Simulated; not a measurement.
# PdTe2: the cost of one run

Computed with an electronic-structure code (DFT PBEsol+U (U = 4 eV, J = 0.9 eV on Pd d), plane waves, PAW, unless a step's input says otherwise).

The COD entry's cell or inner coordinates are ideal or old and differ from later refinements, so a difference from it is no clean test against experiment.

## (1) The structure to begin with

The structure is trigonal, space group P-3m1 (No. 164). The conventional cell has a = 4.028 Å, b = 4.028 Å, c = 5.118 Å, α = 90.00°, β = 90.00°, γ = 120.00°. Around Te (site symmetry 3m) lie 3 Pd at 2.65 Å. Pd (site symmetry -3m) is surrounded by 6 Te at 2.65 Å.

Structure file:

```
CELL_PARAMETERS angstrom
4.02800 0.00000 0.00000
-2.01400 3.48835 0.00000
0.00000 0.00000 5.11800
ATOMIC_POSITIONS crystal
Te 0.33333 0.66667 0.25000
Te 0.66667 0.33333 0.75000
Pd 0.00000 0.00000 0.00000
```

Magnetic order typed: ferromagnetic.

An earlier series on this cell reached its lowest free state from «random orbitals: fully mixed, first filling», perhaps among other starts.

## (2) Random orbitals: single harmonics, second filling

input.yaml reads:

```yaml
crystal:
  lattice:
    - [4.02799991, 0.0, 0.0]
    - [-2.01399995, 3.48835025, 0.0]
    - [0.0, 0.0, 5.11800006]
  atoms:
    - { symbol: Te, position: [0.3333333333, 0.6666666667, 0.25] }
    - { symbol: Te, position: [0.6666666667, 0.3333333333, 0.75] }
    - { symbol: Pd, position: [0.0, 0.0, 0.0], spin: 2.0, spin_axis: [0.57735, 0.57735, 0.57735] }
basis:
  ecutwfc: 420
  ecutrho_ratio: 4
kpoints:
  mp_grid: { grid: [6, 6, 4] }
hamiltonian:
  xc: pbesol
  hubbard:
    sites:
      - { site: 2, l: d, u: 4.0, j: 0.9, starting_ns: [{ occupation_matrix: s2 }] }
    occupation_matrices:
      s2:
        spinor_matrix:
          - [[0.76924, 0.0], [0.0, 0.0], [0.0, 0.0], [0.0, 0.0], [0.0, 0.0], [0.27424, -0.27424], [0.0, 0.0], [0.0, 0.0], [0.0, 0.0], [0.0, 0.0]]
          - [[0.0, 0.0], [0.97, 0.0], [0.0, 0.0], [0.0, 0.0], [0.0, 0.0], [0.0, 0.0], [0.0, 0.0], [0.0, 0.0], [0.0, 0.0], [0.0, 0.0]]
          - [[0.0, 0.0], [0.0, 0.0], [0.02, 0.0], [0.0, 0.0], [0.0, 0.0], [0.0, 0.0], [0.0, 0.0], [0.0, 0.0], [0.0, 0.0], [0.0, 0.0]]
          - [[0.0, 0.0], [0.0, 0.0], [0.0, 0.0], [0.97, 0.0], [0.0, 0.0], [0.0, 0.0], [0.0, 0.0], [0.0, 0.0], [0.0, 0.0], [0.0, 0.0]]
          - [[0.0, 0.0], [0.0, 0.0], [0.0, 0.0], [0.0, 0.0], [0.76924, 0.0], [0.0, 0.0], [0.0, 0.0], [0.0, 0.0], [0.0, 0.0], [0.27424, -0.27424]]
          - [[0.27424, 0.27424], [0.0, 0.0], [0.0, 0.0], [0.0, 0.0], [0.0, 0.0], [0.22076, 0.0], [0.0, 0.0], [0.0, 0.0], [0.0, 0.0], [0.0, 0.0]]
          - [[0.0, 0.0], [0.0, 0.0], [0.0, 0.0], [0.0, 0.0], [0.0, 0.0], [0.0, 0.0], [0.97, 0.0], [0.0, 0.0], [0.0, 0.0], [0.0, 0.0]]
          - [[0.0, 0.0], [0.0, 0.0], [0.0, 0.0], [0.0, 0.0], [0.0, 0.0], [0.0, 0.0], [0.0, 0.0], [0.02, 0.0], [0.0, 0.0], [0.0, 0.0]]
          - [[0.0, 0.0], [0.0, 0.0], [0.0, 0.0], [0.0, 0.0], [0.0, 0.0], [0.0, 0.0], [0.0, 0.0], [0.0, 0.0], [0.97, 0.0], [0.0, 0.0]]
          - [[0.0, 0.0], [0.0, 0.0], [0.0, 0.0], [0.0, 0.0], [0.27424, 0.27424], [0.0, 0.0], [0.0, 0.0], [0.0, 0.0], [0.0, 0.0], [0.22076, 0.0]]
    ns_hold: { iters: 12 }
scf:
  occupations: { method: gaussian, width: 0.05 }
  lower_state_search: "off"
  max_iter: 150
output:
  forces: true
  stress: true
  eigenvalues: true
  populations: true
  hubbard: { sites: [{ site: 2, l: d }] }
magnetization:
  noncollinear: true
  spin_orbit: true
```

The typed matrices put 0.97 on the chosen orbitals and 0.02 on the others, and are held for 12 cycles. This run includes spin–orbit coupling.

Run with:

```console
dft run input.yaml --threads 4 --pin off --max-ram 6144MiB --backend cpu --events-out ev --progress --plain --runs-dir out
```

What time and memory should one allow on 4 threads of Arm Neoverse N1, shared host?

About 3.1 min, with a peak of 1.3 GiB.
